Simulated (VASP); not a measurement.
Runs of VASP 6.6.1 on RbCl. The structure is cubic, space group Pm-3m (No. 221). Conventional cell: a = 3.936 Å, b = 3.936 Å, c = 3.936 Å, α = 90.00°, β = 90.00°, γ = 90.00°. Rb (site symmetry m-3m) is surrounded by 8 Cl at 3.41 Å. Cl (site symmetry m-3m) is surrounded by 8 Rb at 3.41 Å. Measurements of this composition are mostly on another form, of space group No. 225.

```csv
level,gap on the mesh (eV),pressure (GPa),relaxed volume (Å³/atom)
PBE+D4,4.91,0.0,31.00
PBE,(b),0.0,32.14
PBE+MBD-FI,5.08,0.0,29.91
PBE+TS-HI,4.97,0.0,(a)
PBE+D2,5.08,0.0,29.91
```

Alike in all rows: task relaxation of cell and atoms; potentials or basis VASP PAW PBE potentials, release 64 (Rb_sv, Cl); no spin polarisation; cell relaxed; k mesh 7 × 7 × 7; cutoff (eV) 600; smearing fermi-dirac 0.05 eV.

Q: Fill in the values left out.

A: (a) 30.59; (b) 4.76.

Caveats: an odd mesh through Γ misses points on the zone boundary, where band edges often lie.

A k mesh can miss the band edges, and the runs leave out spin-orbit coupling on Rb.

Time and hardware: 5 timed runs behind this (inputs of 2 atoms) took 16 to 65 s of wall time each (median 21 s), on one MPI rank of AMD EPYC 9R45 (Zen 5). For example: PBE+D4 cell relaxation, 16 s; PBE+D2 cell relaxation, 16 s; PBE cell relaxation, 21 s. This isn't a like-for-like benchmark. The hosts were shared with other jobs.
